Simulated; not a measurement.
A plane-wave run on Cu$_{3}$SbSe$_{4}$

input.yaml

```yaml
crystal:
  lattice:
    - [0.0, 5.627066, 0.0]
    - [5.627066, 0.0, 0.0]
    - [2.813533, 2.813533, -5.606291]
  atoms:
    - { symbol: Cu, position: [0.5, 0.5, 0.0] }
    - { symbol: Sb, position: [0.0, 0.0, 0.0] }
    - { symbol: Se, position: [0.61081, 0.61081, 0.26258] }
    - { symbol: Se, position: [0.38919, 0.87339, 0.73742] }
    - { symbol: Se, position: [0.12661, 0.12661, 0.26258] }
    - { symbol: Se, position: [0.87339, 0.38919, 0.73742] }
    - { symbol: Cu, position: [0.75, 0.25, 0.5] }
    - { symbol: Cu, position: [0.25, 0.75, 0.5] }
  symmetry: { tolerance: 0.0003 }
kpoints:
  mp_grid: { grid: [7, 7, 7], shift: [0, 0, 0] }
  band_path:
    path:
      - [0.0, 0.0, 0.0]
      - [0.5, 0.5, 0.5]
      - [0.5, 0.5, 0.25]
      - [0.0, 0.5, 0.0]
      - [0.0, 0.0, 0.0]
      - [0.0, 0.0, -0.5]
      - [0.0, 0.37407187, -0.31296407]
      - [0.0, 0.62592813, 0.31296407]
      - [0.0, 0.0, 0.0]
      - [0.5, 0.5, 0.5]
      - [0.37407187, 0.62592813, 0.5]
    npoints: 6
magnetization:
  spin_polarized: false
scf:
  occupations: { method: fermi_dirac }
  lower_state_search: "off"
  max_iter: 200
hamiltonian:
  pseudopotentials: { kind: paw }
  xc: pbe
basis:
  ecutwfc: 420
  fft_grid_basis: typed
output:
  forces: true
  stress: true
  eigenvalues: true
  bader: true
  populations: true
  elf: true
  write_potential: true
  volumetric_format: npy
  dos:
    e_range: [-12, 8]
    de: 0.05
    projected: { site_lists: { Cu: [Cu], Sb: [Sb], Se: [Se] } }
checkpoint:
  read: saved_state
```

The run starts from an earlier solution of this cell. 

Parts of the output:

```
SCF iter   1: F=—  Δρ=1.01e-3  dr2=1.94e-3
SCF iter   2: F=—  Δρ=4.38e-4  dr2=4.04e-4
SCF iter   3: F=—  Δρ=2.02e-4  dr2=5.40e-5
SCF iter   4: F=—  Δρ=8.92e-5  dr2=8.52e-6
SCF iter   5: F=—  Δρ=9.20e-6  dr2=1.67e-7
SCF iter   6: F=-48237.5637 eV  Δρ=2.84e-6  dr2=1.26e-8
Free energy (F): -48237.5637 eV
Harris-Foulkes:  -48237.5637 eV  (|F-HF|=2.06e-8)
Internal energy: -48237.5111 eV  (E = F + TS)
E sigma→0 (E₀):  -48237.5374 eV
Entropy (-TS):   -0.0527 eV (-6.583 meV/atom)
Fermi energy:    9.5616 eV
--- Per-component energies (eV) ---
  E_band       = -3140.8195
  E_kinetic    = 1583.3918
  E_local      = -27885.4674  (includes V_loc(G=0)·N_el)
  E_nonlocal   = -826.5474
  E_hartree    = 12915.5010
  E_xc         = -821.7046
  E_vxc        = -832.7825  (∫ρ·V_xc dr)
  E_paw        = -17229.3314  (= ΣΔE_a)
  E_vpaw       = -1010.4156  (= ΣTr[D̂ρ^β])
  E_aug_tail   = -0.0015  (compensation charges beyond the density's cutoff)
  E_ewald      = -15973.3515
  E_smearing   = -0.0527  (= −TS)
--- Forces (eV/Å), atoms counted from 1 ---
  atom   1  Cu     0.0000     0.0000     0.0000
  atom   2  Sb     0.0000     0.0000     0.0000
  atom   3  Se    -0.5035    -0.5035    -0.4056
  atom   4  Se    -0.5035     0.5035     0.4056
  atom   5  Se     0.5035     0.5035    -0.4056
  atom   6  Se     0.5035    -0.5035     0.4056
  atom   7  Cu     0.0000     0.0000     0.0000
  atom   8  Cu     0.0000     0.0000     0.0000
--- Stress (GPa, compression-positive) ---
        4.2349       0.0000       0.0000
        0.0000       4.2349       0.0000
        0.0000       0.0000       4.2130
  P = ⅓ Tr σ = 4.2276 GPa (42.276 kbar)
--- Löwdin populations: 8 sites ---
  site symbol       q [e]
     0     Cu     18.4213
     1     Sb     14.1539
     2     Se     16.4909
     3     Se     16.4909
     4     Se     16.4909
     5     Se     16.4909
     6     Cu     18.4110
     7     Cu     18.4110
  spilling = 0.0047 (of n_electrons = 136.0000)
--- Bader charges: 8 sites ---
  site symbol  charge [e]  shift [e]
     0     Cu      0.3688     0.0019
     1     Sb      1.0484     0.0031
     2     Se     -0.5342     0.0019
     3     Se     -0.5342     0.0019
     4     Se     -0.5342     0.0019
     5     Se     -0.5342     0.0019
     6     Cu      0.3597     0.0013
     7     Cu      0.3597     0.0013
```

Total energies depend on the potentials used, so only differences within one code and one set of settings carry meaning.

Origin: a database entry at a rescaled volume.

The run behind this (8 atoms in its input) took 3.5 min of wall time on one thread (processor not recorded). The program was a development build.
